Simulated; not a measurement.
**What is wrong with this input? (C)**

The input below was meant for crystalline C, with LDA, plane waves and PAW.

```yaml
crystal:
  lattice:
    - [1.22804797, -2.12706182, 0.0]
    - [1.22804797, 2.12706182, 0.0]
    - [0.0, 0.0, 7.17326776]
  atoms:
    - { symbol: C, position: [0.08337946, 0.91662054, 0.7531376] }
    - { symbol: C, position: [0.58337946, 0.41662054, 0.2468624] }
    - { symbol: C, position: [0.91662054, 0.08337946, 0.2468624] }
    - { symbol: C, position: [0.41662054, 0.58337946, 0.7531376] }
basis:
  ecutwfc: 420
kpoints:
  mp_grid: { grid: [18, 18, 6] }
  mesh: [4, 4, 4]
hamiltonian:
  xc: lda
scf:
  occupations: { method: gaussian, width: 0.1 }
output:
  forces: true
  stress: true
  eigenvalues: true
```

Command:

```bash
dft run input.yaml --threads 1 --pin off --max-ram 2560MiB --backend cpu --events-out ev --progress --plain --runs-dir out
```

From the log:

```text
Error: YAML parse error: error: line 15 column 3: unknown field `mesh`, expected one of mp_grid, list, band_path, initial_grid, further_shifts
  --> <input>:15:3
   |
13 | kpoints:
14 |   mp_grid: { grid: [18, 18, 6] }
15 |   mesh: [4, 4, 4]
   |   ^ unknown field `mesh`, expected one of mp_grid, list, band_path, initial_grid, further_shifts
16 | hamiltonian:
17 |   xc: lda
   |
```

Question: Name the fault and the cure.

Answer: The fault is a key that the program doesn't know. The parser takes only the keys that it knows. The cure is the key removed, its setting being given under the right name.

Mended input, as a difference:

```diff
 kpoints:
-  mesh: [4, 4, 4]
```

The mended run converges, with a pressure of -3.92 GPa, a largest force of 0.026 eV/Å, a gap on the mesh of 0.02 eV.

Time of the mended run: 24 s on 1 thread of AMD EPYC (Zen 3), with other jobs on the host, peak memory 0.43 GiB.

This form isn't the element's structure at ambient conditions.